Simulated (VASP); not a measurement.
# TaRu: work function with revPBE

TaRu, a slab with vacuum:

```
Ta Ru
1.0
     3.18700    0.00000    0.00000
     0.00000    3.18700    0.00000
     0.00000    0.00000   26.15450
Ta Ru
4 4
Direct
  0.50000 0.50000 0.28676
  0.50000 0.50000 0.40861
  0.50000 0.50000 0.53046
  0.50000 0.50000 0.65232
  0.00000 0.00000 0.34768
  0.00000 0.00000 0.46954
  0.00000 0.00000 0.59139
  0.00000 0.00000 0.71324
```

```
Program                : VASP 6.6.1
Task                   : work function
Functional             : revPBE
Potentials or basis    : VASP PAW PBE potentials, release 64 (Ta_pv, Ru_pv)
Cutoff                 : 520 eV
k mesh                 : 6 × 6 × 1
Occupations            : fermi-dirac, width 0.05 eV
Spin                   : no spin polarisation
Dipole correction      : yes
Further INCAR settings : ALGO = Fast; EDIFF = 1e-06
```

The largest force is 2.714 eV/Å and the band gap on the k mesh is none (metal or under the smearing width). The work function of the upper face is 3.90 eV. The work function of the lower face is 4.47 eV.

Forces in eV/Å, atoms in the order of the input:
```
Ta   0.000  0.000  0.649
Ta   0.000  0.000 -0.411
Ta   0.000  0.000  0.121
Ta   0.000  0.000  2.714
Ru   0.000  0.000 -0.203
Ru   0.000  0.000 -0.186
Ru   0.000  0.000 -0.043
Ru   0.000  0.000 -2.642
```

Levels at points of the mesh, in eV from the Fermi level:
```
           k point  band 46  band 47  band 48  band 49  band 50  band 51  band 52  band 53  band 54  band 55
(0.00, 0.00, 0.00)    -1.50    -1.12    -1.12    -0.82    -0.38    -0.36    -0.09     0.17     0.36     0.36
(0.50, 0.00, 0.00)    -1.10    -0.90    -0.64    -0.43    -0.38    -0.04     0.02     0.35     0.60     0.62
(0.50, 0.50, 0.00)    -0.39    -0.32    -0.28    -0.17    -0.13     0.09     0.20     0.36     0.81     1.67
```

Wall time 5.5 min on 1 thread of AMD EPYC 9R45 96-Core Processor (Zen 5), with other jobs on the host, peak memory 0.37 GiB.

Caveat: the PAW data sets were made with another functional, which shifts forces and pressure a little. The run has no spin-orbit coupling, so splittings on Ta are missing.
